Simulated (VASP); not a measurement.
Here is a VASP 6.6.1 calculation.

INCAR

```
SYSTEM = Cr
PREC = Accurate
ENCUT = 520
EDIFF = 1E-6
ISMEAR = 0
SIGMA = 0.1
LREAL = .FALSE.
LASPH = .TRUE.
NELM = 100
ALGO = Fast
ISIF = 2
LWAVE = .FALSE.
LCHARG = .FALSE.
GGA = PE
NBANDS = 19
```

File KPOINTS:

```
Automatic mesh
0
G
  21 21 10
  0 0 0
```

Contents of POSCAR:

```
Cr
1.0
    2.4849820546      0.0000000000      0.0000000000
   -1.2424910273      2.1520575872      0.0000000000
    0.0000000000      0.0000000000      4.4557650231
Cr
2
Direct
    0.3333333333      0.6666666667      0.2500000000
    0.6666666667      0.3333333333      0.7500000000
```

Potentials or basis: VASP PAW PBE potentials, release 64 (Cr_pv).

The run is started by

```bash
$ cat potpaw_PBE.64/Cr_pv/POTCAR > POTCAR
$ mpirun -np 1 vasp_std > vasp.out
```

**Question.** What does it give for the band gap on the k mesh?

**Answer.** None (metal or under the smearing width).

**Question.** What does it give for the pressure?

**Answer.** -0.4 GPa.

Stress tensor (GPa, compression positive):
```
-0.38  0.00  0.00
 0.00 -0.38  0.00
 0.00  0.00 -0.56
```

Caveat: the run has no spin polarisation. Spin polarisation is off, so any magnetic state and its effect on volume and gap are missing.

Run time: the PBE single point behind this (2 atoms in its input) took 55 s (wall time) on one MPI rank of Intel Xeon 6975P-C (Granite Rapids). The host was shared, so the time is rough.
